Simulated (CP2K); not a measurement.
Runs of CP2K 2026.2 on ReSe2. The typed cell holds 12 atoms: a = 6.606 Å, b = 6.720 Å, c = 6.727 Å, α = 91.82°, β = 104.93°, γ = 118.93°. 

```tsv
task	level	cutoff of the non-local correlation (Ry)	points a segment of the path (NPOINTS)	bands added on the path	gap on the mesh (eV)	pressure (GPa)	largest force (eV/Å)
single point	rev-vdW-DF2	300	-	-	0.72	7.5	(a)
band structure	TPSS	-	8	2	0.75	7.8	3.37
single point	WC	-	-	-	0.70	(b)	(d)
single point	revPBE	-	-	-	(c)	9.3	3.16
band structure	PBEsol	-	8	2	0.70	4.6	3.04
```

Alike in all rows: potentials or basis POTENTIAL_UZH Re GTH-PBE-q15, Se GTH-PBE-q6; DZVP-MOLOPT-PBE-GTH basis; no spin polarisation; cell as given; k mesh 4 × 4 × 3; smearing fermi-dirac 0.05 eV.

Estimate the missing entries.

(a) 3.41; (b) 5.2; (c) 0.73; (d) 3.11.

Caveats: the potentials were made for another functional, which shifts forces and pressure; spin-orbit coupling is left out, which moves the levels of the heavy elements; the basis of atomic orbitals isn't converged, which shifts pressures, moduli and gaps; an odd mesh through Γ misses points on the zone boundary, where band edges often lie (some runs).

A k mesh can miss the band edges, and the runs leave out spin-orbit coupling on Re, Se.

Runs at the PBE level aren't shown here.

Wall times with 12 atoms in the input: PBEsol band structure, 1.7 min; WC single point, 1.7 min; revPBE single point, 1.8 min; rev-vdW-DF2 single point, 2 min; TPSS band structure, 4.7 min. They ran on one thread of Arm Neoverse V2. The times give a sense of scale, and aren't a controlled comparison. The hosts were shared with other jobs.
